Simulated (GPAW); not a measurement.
# Pb (Fm-3m) in GPAW: notebook, part 2 of 2

GPAW 26.7.0.

## (3) Relaxation of cell and atoms, BLYP+D3(BJ)

The input, run.py:

```python
from ase.calculators.mixing import SumCalculator
from ase.filters import FrechetCellFilter
from ase.io import read, write
from ase.optimize import BFGS
from dftd3.ase import DFTD3
from gpaw import GPAW, PW, setup_paths

setup_paths.insert(0, '.')

atoms = read('POSCAR')

calc = GPAW(mode=PW(600),
            xc='BLYP',
            kpts={'size': (9, 9, 9), 'gamma': True},
            occupations={'name': 'fermi-dirac', 'width': 0.05},
            nbands=14,
            convergence={'density': 1e-05, 'forces': 0.0001},
            eigensolver='davidson',
            maxiter=150,
            txt='gpaw.txt')
atoms.calc = SumCalculator([calc, DFTD3(method='blyp', damping='d3bj')])
opt = BFGS(FrechetCellFilter(atoms), trajectory='relax.traj', logfile='-')
done = opt.run(fmax=0.05, steps=40)
calc.write('gs.gpw')
write('result.traj', atoms)
print('Converged:', done)
print('Cell:', atoms.cell.cellpar().round(4))
print('Volume:', round(atoms.get_volume(), 4))
print(atoms.get_scaled_positions().round(5))
```

The input, POSCAR:

```
Pb
1.0
    0.0000000000      2.4750200000      2.4750200000
    2.4750200000      0.0000000000      2.4750200000
    2.4750200000      2.4750200000      0.0000000000
Pb
1
Direct
    0.0000000000      0.0000000000      0.0000000000
```

Potentials or basis: PAW data sets generated in the run's folder for this functional, pw.

Launch:

```sh
> gpaw-setup -f BLYP Pb
> OMP_NUM_THREADS=1 python run.py
```

gpaw.txt:

```text
__  _  _
 | _ |_)|_||  |
 |__||  | ||/\| - 26.7.0

Input parameters:
  mode=PW(ecut=600.0),
  convergence={'density': 1e-05, 'forces': 0.0001},
  eigensolver=Davidson(niter=2),
  kpts=MonkhorstPack(size=(9, 9, 9), gamma=True),
  maxiter=150,
  nbands=14,
  occupations=Occupations(name='fermi-dirac', width=0.05),
  xc=XC(name='BLYP')

Diagonalizing LCAO Hamiltonian
Converting LCAO to pw mode

       Pb

Atoms  # Å, Bohr magnetons
|   | symbol |        x |        y |        z |    initial magnetic moments |
|---|--------|----------|----------|----------|-----------------------------|
| 0 |     Pb | 0.000000 | 0.000000 | 0.000000 | ( 0.0000,  0.0000,  0.0000) |

Unit cell  # Å
| periodic |        x |        y |        z |  lengths |    angles |
|----------|----------|----------|----------|----------|-----------|
|      yes | 0.000000 | 2.475020 | 2.475020 | 3.500207 | 60.000000 |
|      yes | 2.475020 | 0.000000 | 2.475020 | 3.500207 | 60.000000 |
|      yes | 2.475020 | 2.475020 | 0.000000 | 3.500207 | 60.000000 |

Number of symmetries: 48
Symmetry operations  # r_c * U_cc + t_c -> r_c
|    | kind |            matrix            |
|----|------|------------------------------|
|  0 |  σ   |  1, 0, 0,  1, 0,-1,  1,-1, 0 |
|  1 |  C2  |  1, 0, 0,  1,-1, 0,  1, 0,-1 |
|  2 |  E   |  1, 0, 0,  0, 1, 0,  0, 0, 1 |
|  3 |  σ   |  1, 0, 0,  0, 0, 1,  0, 1, 0 |
|  4 |  C4  |  1, 0,-1,  1, 0, 0,  1,-1, 0 |
|  5 |  S6  |  1, 0,-1,  1,-1, 0,  1, 0, 0 |
|  6 |  σ   |  1, 0,-1,  0, 1,-1,  0, 0,-1 |
|  7 |  C3  |  1, 0,-1,  0, 0,-1,  0, 1,-1 |
|  8 |  S6  |  1,-1, 0,  1, 0, 0,  1, 0,-1 |
|  9 |  C4  |  1,-1, 0,  1, 0,-1,  1, 0, 0 |
| 10 |  C3  |  1,-1, 0,  0,-1, 1,  0,-1, 0 |
| 11 |  σ   |  1,-1, 0,  0,-1, 0,  0,-1, 1 |
| 12 |  σ   |  0, 1, 0,  1, 0, 0,  0, 0, 1 |
| 13 |  C4  |  0, 1, 0,  0, 1,-1, -1, 1, 0 |
| 14 |  C3  |  0, 1, 0,  0, 0, 1,  1, 0, 0 |
| 15 |  S6  |  0, 1, 0, -1, 1, 0,  0, 1,-1 |
| 16 |  C2  |  0, 1,-1,  1, 0,-1,  0, 0,-1 |
[... 17 lines left out ...]
| 34 |  S4  |  0,-1, 0,  0,-1, 1,  1,-1, 0 |
| 35 |  C2  |  0,-1, 0, -1, 0, 0,  0, 0,-1 |
| 36 |  C2  | -1, 1, 0,  0, 1, 0,  0, 1,-1 |
| 37 |  S6  | -1, 1, 0,  0, 1,-1,  0, 1, 0 |
| 38 |  S4  | -1, 1, 0, -1, 0, 1, -1, 0, 0 |
| 39 |  C3  | -1, 1, 0, -1, 0, 0, -1, 0, 1 |
| 40 |  S6  | -1, 0, 1,  0, 0, 1,  0,-1, 1 |
| 41 |  C2  | -1, 0, 1,  0,-1, 1,  0, 0, 1 |
| 42 |  C3  | -1, 0, 1, -1, 1, 0, -1, 0, 0 |
| 43 |  S4  | -1, 0, 1, -1, 0, 0, -1, 1, 0 |
| 44 |  C2  | -1, 0, 0,  0, 0,-1,  0,-1, 0 |
| 45 |  i   | -1, 0, 0,  0,-1, 0,  0, 0,-1 |
| 46 |  σ   | -1, 0, 0, -1, 1, 0, -1, 0, 1 |
| 47 |  C2  | -1, 0, 0, -1, 0, 1, -1, 1, 0 |

BZ-sampling:
  Number of BZ points: 729
  Number of IBZ points: 35

  Monkhorst-Pack size: [9, 9, 9]
  Monkhorst-Pack shift: [0, 0, 0]

K-points  # in reciprocal-cell coordinates
|     |                                coordinates |     weight |
|-----|--------------------------------------------|------------|
|   0 | (  0.00000000,   0.00000000,   0.00000000) | 0.00137174 |
|   1 | (  0.11111111,   0.11111111,   0.00000000) | 0.00823045 |
|   2 | (  0.11111111,   0.11111111,   0.11111111) | 0.01097394 |
|   3 | (  0.22222222,   0.11111111,   0.11111111) | 0.01646091 |
|   4 | (  0.22222222,   0.22222222,   0.00000000) | 0.00823045 |
|   5 | (  0.22222222,   0.22222222,   0.11111111) | 0.03292181 |
|   6 | (  0.22222222,   0.22222222,   0.22222222) | 0.01097394 |
|   7 | (  0.33333333,   0.22222222,   0.11111111) | 0.03292181 |
|   8 | (  0.33333333,   0.22222222,   0.22222222) | 0.03292181 |
|   9 | (  0.33333333,   0.33333333,  -0.33333333) | 0.01646091 |
| ... |                                            |            |
|  34 | (  0.44444444,   0.44444444,   0.44444444) | 0.01097394 |

Plane wave coefficients: 1022
Cutoff: 600.0 eV

Spin-components: 1 (collinear spins)
Bands:           14
Projectors:      6
Spin-degeneracy: 2
Datatype:        complex128

Parallelization:
  kpt:    1
  domain: 1
  band:   1

Density:
  Valence electrons: 14.0
  Components: 1
  Grid points: [20 20 20]
  Charge: 0.0  # |e|

[... 193 lines left out ...]
| 41 |  C2  | -1, 0, 1,  0,-1, 1,  0, 0, 1 |
| 42 |  C3  | -1, 0, 1, -1, 1, 0, -1, 0, 0 |
| 43 |  S4  | -1, 0, 1, -1, 0, 0, -1, 1, 0 |
| 44 |  C2  | -1, 0, 0,  0, 0,-1,  0,-1, 0 |
| 45 |  i   | -1, 0, 0,  0,-1, 0,  0, 0,-1 |
| 46 |  σ   | -1, 0, 0, -1, 1, 0, -1, 0, 1 |
| 47 |  C2  | -1, 0, 0, -1, 0, 1, -1, 1, 0 |

BZ-sampling:
  Number of BZ points: 729
  Number of IBZ points: 35

  Monkhorst-Pack size: [9, 9, 9]
  Monkhorst-Pack shift: [0, 0, 0]

K-points  # in reciprocal-cell coordinates
|     |                                coordinates |     weight |
|-----|--------------------------------------------|------------|
|   0 | (  0.00000000,   0.00000000,   0.00000000) | 0.00137174 |
|   1 | (  0.11111111,   0.11111111,   0.00000000) | 0.00823045 |
|   2 | (  0.11111111,   0.11111111,   0.11111111) | 0.01097394 |
|   3 | (  0.22222222,   0.11111111,   0.11111111) | 0.01646091 |
|   4 | (  0.22222222,   0.22222222,   0.00000000) | 0.00823045 |
|   5 | (  0.22222222,   0.22222222,   0.11111111) | 0.03292181 |
|   6 | (  0.22222222,   0.22222222,   0.22222222) | 0.01097394 |
|   7 | (  0.33333333,   0.22222222,   0.11111111) | 0.03292181 |
|   8 | (  0.33333333,   0.22222222,   0.22222222) | 0.03292181 |
|   9 | (  0.33333333,   0.33333333,  -0.33333333) | 0.01646091 |
| ... |                                            |            |
|  34 | (  0.44444444,   0.44444444,   0.44444444) | 0.01097394 |

Plane wave coefficients: 1026
Cutoff: 600.0 eV

Spin-components: 1 (collinear spins)
Bands:           14
Projectors:      6
Spin-degeneracy: 2
Datatype:        complex128

Parallelization:
  kpt:    1
  domain: 1
  band:   1

Density:
  Valence electrons: 14.0
  Components: 1
  Grid points: [20 20 20]
  Charge: 0.0  # |e|

Potential:
  Grid points: [20 20 20]

species:
  Pb:
    name:    Lead
    Z:       82.0
    valence: 14
    core:    68
    charge:  0.0  # [|e|]
    compensation charges:
      type: gauss
      rc: 0.38  # [Å]
      lmax: 2
    cutoffs:
      filter: 2.36  # [Å]
      core: 2.43  # [Å]
    projectors
    | kind |    occ | energy [eV] | rcut [Å] |
    |------|--------|-------------|----------|
    |   6s |  2.000 |     -11.882 |    1.259 |
    |   6p |  2.000 |      -3.433 |    1.275 |
    |   5d | 10.000 |     -20.985 |    1.217 |
    |    s |        |      15.329 |    1.259 |
    |    p |        |      23.778 |    1.275 |
    |    d |        |       6.227 |    1.217 |

    Using partial waves for Pb as LCAO basis

Reference energy: -567303.352996  # eV

eigensolver:
  Davidson
  Converge bands: occupied
  niter=2

density mixing:
  MSR1-Mixer
  Pratt-step length: 0.05
  Maximum mixing coefficient: 0.75
  Old densities: 10
  SVD Regularization: 0.005
  Good broyden scale: 1.0
  Trust region scale: 1.0
  Backstep threshold: 4.0
  History deletion threshold: 6.0
  Fourier metric: weight=20.0, sigma=0.015

occupation numbers:
  Fermi-Dirac:
    width: 0.0500  # eV

poisson solver:
  ecut: 4800.0  # eV

xc functional:
  name: BLYP with 2 nearest neighbor stencil

convergence criteria:
- Maximum integral of absolute [dens]ity change: 1e-05 electrons / valence electron
- Maximum change in the atomic [forces] across last 2 cycles: 0.0001 eV/Ang OR
Maximum error relative to the maximum force is below inf
- Maximum [total energy] change in last 3 cyles: 0.0005 eV / valence electron
- Maximum integral of absolute [eigenst]ate change: 4e-08 eV^2 / valence electron
maximum number of iterations: 150

SCF iterations
|iter     | |      energy | eigst |  dens |force |
|---------|-|-------------|-------|-------|------|
|iter:   1| |   -3.067628 |       |       |      |
|iter:   2| |   -3.067571 | -5.17 | -2.79 |      |
|iter:   3| |   -3.067283c| -4.34 | -2.82 |      |
|iter:   4| |   -3.067276c| -5.83 | -3.50 |      |
|iter:   5| |   -3.067282c| -5.43 | -3.75 |      |
|iter:   6| |   -3.067283c| -6.62 | -4.87 |      |
|iter:   7| |   -3.067283c| -7.18 | -5.18c|      |
|iter:   8| |   -3.067283c| -8.79c| -5.29c|      |
|iter:   9| |   -3.067283c| -9.07c| -5.83c|-23.73c|

Converged in 9 steps
Energy contributions relative to reference atoms: (reference = -567303.352996)

Energy contributions:
  Kinetic:          10.383360
  Coulomb:         -10.208502
  Zero:              0.115231
  External:          0.000000
  Xc:               -3.355678
  Entropy:          -0.003388
  Spinorbit:         0.000000
  ----------------------------
  Free energy:      -3.068977
  Extrapolated:     -3.067283

dipole moment: (-21.041383, -21.041383, -21.041383)  # |e|*Ang

Fermi level: 7.917
Eigenvalues  # (at kpt = [0.000, 0.000, 0.000])
| band index |      eig [eV] | occ [0-2] |
|------------|---------------|-----------|
|          0 |        -9.044 |     2.000 |
|          1 |        -9.044 |     2.000 |
|          2 |        -9.044 |     2.000 |
|          3 |        -8.904 |     2.000 |
|          4 |        -8.904 |     2.000 |
|          5 |        -3.686 |     2.000 |
|          6 |        15.217 |     0.000 |
|          7 |        15.217 |     0.000 |
|          8 |        15.217 |     0.000 |
|          9 |        18.195 |     0.000 |
|         10 |        19.833 |     0.000 |
|         11 |        20.641 |     0.000 |
|         12 |        20.641 |     0.000 |
|         13 |        20.641 |     0.000 |

No gap
No difference between direct/indirect transitions

Stress tensor  # eV/Ang^3
|         x |         y |         z |
|-----------|-----------|-----------|
| -0.034207 | -0.000000 |  0.000000 |
| -0.000000 | -0.034207 |  0.000000 |
|  0.000000 |  0.000000 | -0.034207 |

Forces  # eV/Ang
|       x |       y |        z |
|---------|---------|----------|
| 0.00000 | 0.00000 | -0.00000 |  # Pb   0

# Writing to gs.gpw (mode='')
```

What came out:

```
Free energy                            : -4.0657 eV
Relaxed volume                         : 30.40 Å³/atom
Relaxed cell                           : a = 3.503 Å, b = 3.503 Å, c = 3.503 Å, α = 60.00°, β = 60.00°, γ = 60.00°
Space group after relaxing (to 0.05 Å) : Fm-3m (No. 225)
Energy gained by relaxing              : 0.1 meV/atom
Ionic steps                            : 2
Pressure after relaxing                : 0.2 GPa
Band gap on the k mesh                 : none (metal or under the smearing width)
Dispersion energy per atom             : -0.997 eV
```

Step by step:
| step | energy change (eV) | largest force (eV/Å) | pressure (GPa) | volume (Å³) |
| --- | --- | --- | --- | --- |
| 1 | 0.0000 | 0.0000 | 0.33 | 30.32 |
| 2 | -0.0001 | 0.0000 | 0.21 | 30.40 |

Final structure:
```
CELL_PARAMETERS angstrom
0.00000 2.47720 2.47720
2.47720 0.00000 2.47720
2.47720 2.47720 0.00000
ATOMIC_POSITIONS crystal
Pb 0.00000 0.00000 0.00000
```

Caveat: the real-space grid changes only in steps as the cell moves; pairwise dispersion overbinds metals, which lowers pressure and volume. The run has no spin-orbit coupling, so splittings on Pb are missing.

## (4) Relaxation of cell and atoms, BLYP+D4

Edit run.py of step 3 so:

```diff
@@ -4,3 +4,3 @@
 from ase.optimize import BFGS
-from dftd3.ase import DFTD3
+from dftd4.ase import DFTD4
 from gpaw import GPAW, PW, setup_paths
@@ -9,3 +9,3 @@
 
-atoms = read('POSCAR')
+atoms = read('Pb.xyz')
 
@@ -20,5 +20,5 @@
             txt='gpaw.txt')
-atoms.calc = SumCalculator([calc, DFTD3(method='blyp', damping='d3bj')])
+atoms.calc = SumCalculator([calc, DFTD4(method='blyp')])
 opt = BFGS(FrechetCellFilter(atoms), trajectory='relax.traj', logfile='-')
-done = opt.run(fmax=0.05, steps=40)
+done = opt.run(fmax=0.02, steps=100)
 calc.write('gs.gpw')
```

The input, Pb.xyz:

```xyz
1
Lattice="0.0000000000 2.4750200000 2.4750200000 2.4750200000 0.0000000000 2.4750200000 2.4750200000 2.4750200000 0.0000000000" Properties=species:S:1:pos:R:3 pbc="T T T"
Pb     0.0000000000      0.0000000000      0.0000000000
```

Launch:

```sh
> gpaw-setup -f BLYP Pb
> OMP_NUM_THREADS=1 python run.py
```

The run converged. Its results:

```yaml
Free_energy: -3.8618 eV
Relaxed_volume: 31.35 Å³/atom
Relaxed_cell: a = 3.539 Å, b = 3.539 Å, c = 3.539 Å, α = 60.00°, β = 60.00°, γ = 60.00°
Space_group_after_relaxing_to_0.05_Å: Fm-3m (No. 225)
Energy_gained_by_relaxing: 4.9 meV/atom
Ionic_steps: 3
Pressure_after_relaxing: 0.0 GPa
Band_gap_on_the_k_mesh: none (metal or under the smearing width)
Dispersion_energy_per_atom: -0.765 eV
```

The path:
```tsv
step	energy change (eV)	largest force (eV/Å)	pressure (GPa)	volume (Å³)
1	0.0000	0.0000	1.54	30.32
2	-0.0029	0.0000	0.95	30.70
3	-0.0049	0.0000	0.04	31.35
```

Final structure:
```yaml
crystal:
  lattice:
    - [0.00000, 2.50278, 2.50278]
    - [2.50278, 0.00000, 2.50278]
    - [2.50278, 2.50278, 0.00000]
  atoms:
    - { symbol: Pb, position: [0.00000, 0.00000, 0.00000] }
```

Levels at points of the mesh, in eV from the Fermi level:
```csv
k point,band 5,band 6,band 7,band 8,band 9,band 10
"(0.00, 0.00, 0.00)",-16.81,-11.41,7.05,7.05,7.05,10.25
```

Caveat: the real-space grid changes only in steps as the cell moves; pairwise dispersion overbinds metals, which lowers pressure and volume. Spin-orbit coupling is left out, which matters for the levels of Pb.

## (5) The runs side by side

| level | potentials or basis | optimizer | fmax | max steps | eigensolver | gap on the mesh (eV) | pressure (GPa) | relaxed volume (Å³/atom) |
| --- | --- | --- | --- | --- | --- | --- | --- | --- |
| revPBE+D4 | the program's PAW data sets (release 1.2.1) made for this functional, pw | LBFGS | 0.01 eV/Å | 100 | - | none | 0.0 | 30.34 |
| BLYP+D3(BJ) | PAW data sets generated in the run's folder for this functional, pw | BFGS | 0.05 eV/Å | 40 | davidson | none | 0.2 | 30.40 |
| BLYP+D4 | PAW data sets generated in the run's folder for this functional, pw | BFGS | 0.02 eV/Å | 100 | davidson | none | 0.0 | 31.35 |

Alike in all rows: task relaxation of cell and atoms; no spin polarisation; cell relaxed; k mesh 9 × 9 × 9; cutoff (eV) 600; smearing fermi-dirac 0.05 eV.

Caveats: the real-space grid changes only in steps as the cell moves; pairwise dispersion overbinds metals, which lowers pressure and volume.

Absolute energies hang on the potentials; compare differences alone.

## (6) How close it comes

Step 2. The cell as given is a measured one (30.32 Å³/atom); revPBE+D4 puts the equilibrium volume +0.1 % from it, thermal expansion not counted.

Step 3. The cell as given is a measured one (30.32 Å³/atom); BLYP+D3(BJ) puts the equilibrium volume +0.3 % from it, thermal expansion not counted.

Step 4. The cell as given is a measured one (30.32 Å³/atom); BLYP+D4 puts the equilibrium volume +3.4 % from it, thermal expansion not counted.
